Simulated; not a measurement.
## TlI: excitons and shallow donors from band masses and screening

All numbers below come from DFT PBE+D3(BJ), scalar-relativistic, plane waves, PAW.

Settings: cutoff 420 eV, Γ-centred mesh 6×6×6 on the computed 2-atom cell, Gaussian smearing of 0.02 eV; no spin polarisation.

Relaxed cell: Pm-3m, a = 4.196 Å, b = 4.196 Å, c = 4.196 Å, α = 90.00°, β = 90.00°, γ = 90.00°, 2 atoms in the primitive cell. Whether it is the stable form of this composition wasn't checked.

The calculation gives a Kohn–Sham gap of 1.61 eV, an electron mass of 0.293 mₑ and a hole mass of 0.552 mₑ (harmonic means over x, y, z and over the bands degenerate at each edge), and ε∞ = 7.71 (independent particles, mean of the diagonal).

Question: Estimate the binding energy and radius of a Wannier–Mott exciton and of a shallow donor, and say whether the hydrogenic model can hold.

Answer: The reduced mass is μ = mₙmₕ/(mₙ + mₕ) = 0.191 mₑ, with mₙ and mₕ the band masses. With E_b = 13.606 eV × μ/ε² and a = 0.529 Å × ε/μ (μ in mₑ) the exciton has E_b = 44 meV and a = 21 Å. For a donor μ is the electron mass: 67 meV and 13.9 Å. The exciton's radius is 5 times the shortest lattice vector (4.20 Å), so the continuum picture is reasonable. In a polar crystal the ions screen too, so a state bound more weakly than an optical phonon feels the larger static constant, which lowers the energy and widens the orbit. The other way, the small Kohn–Sham gap and the missing local fields make ε∞ too large and the masses tend to be too light, which underbinds. The edges lie at different points of the zone, so the exciton is indirect.

Spin-orbit coupling is left out, which matters for the bands of heavy elements.

Cost: 4 of the runs behind this (inputs of 2 atoms) took 3 to 23 s of wall time each, on one thread of Arm Neoverse V1. For example: PBE+D3(BJ) single point, 14 s. Launch command: `dft run input.yaml --threads 1 --pin off --max-ram 2560MiB --backend cpu --events-out ev --progress --plain --runs-dir out`. The hosts were shared, and the program was a development build.
